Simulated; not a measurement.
VO2: equation of state with PBEsol+D4

VO2:

```xyz
12
Lattice="5.4365 0.0000 0.0000 0.0000 4.5050 0.0000 -2.0368 0.0000 5.0376" Properties=species:S:1:pos:R:3 pbc="T T T"
V     0.8552    0.0190    1.2351
V     3.5629    2.2715    1.2837
V     2.5445    4.4860    3.8025
V    -0.1632    2.2335    3.7540
O     1.9734    1.3453    0.5085
O     2.4447    3.5978    2.0103
O     1.4263    3.1596    4.5291
O     0.9550    0.9072    3.0274
O    -1.2905    3.5964    4.5386
O     3.6718    1.3439    3.0178
O     4.6902    0.9086    0.4990
O    -0.2721    3.1611    2.0198
```

The cell is a database's computed one.

```yaml
Program: an electronic-structure code
Task: equation of state
Functional: PBEsol
Dispersion: D4
Potentials_or_basis: built-in PAW
Cutoff: 420 eV
Density_cutoff: 1680 eV
k_mesh: 5 × 6 × 5
Occupations: fermi-dirac, width 0.05 eV
Spin: collinear spin, ferromagnetic start
Starting_moments: "[2.0, 2.0, 2.0, 2.0, 0.0, 0.0, 0.0, 0.0, 0.0, 0.0, 0.0, 0.0] μB"
```

| Item | Value |
| --- | --- |
| Equilibrium volume | 9.50 Å³/atom (rough: see the caveat) |
| Bulk modulus at fixed shape and positions | 270 GPa (rough) |

Energy against volume, from the lowest point:
```
volume (Å³/atom)  energy (meV/atom)
           9.665               0.00
           9.870               8.99
          10.076              24.02
          10.281              44.47
          10.487              69.67
          10.693              99.16
          10.898             132.37
```

All runs of the series together: 4.8 min on 2 threads of Arm Neoverse V2, with other jobs on the host.

Caveat: the minimum lies near or beyond the end of the volumes run; the cell was scaled at fixed shape and fractional positions, which overstates the stiffness of a crystal with free parameters, most of all of layers and chains.
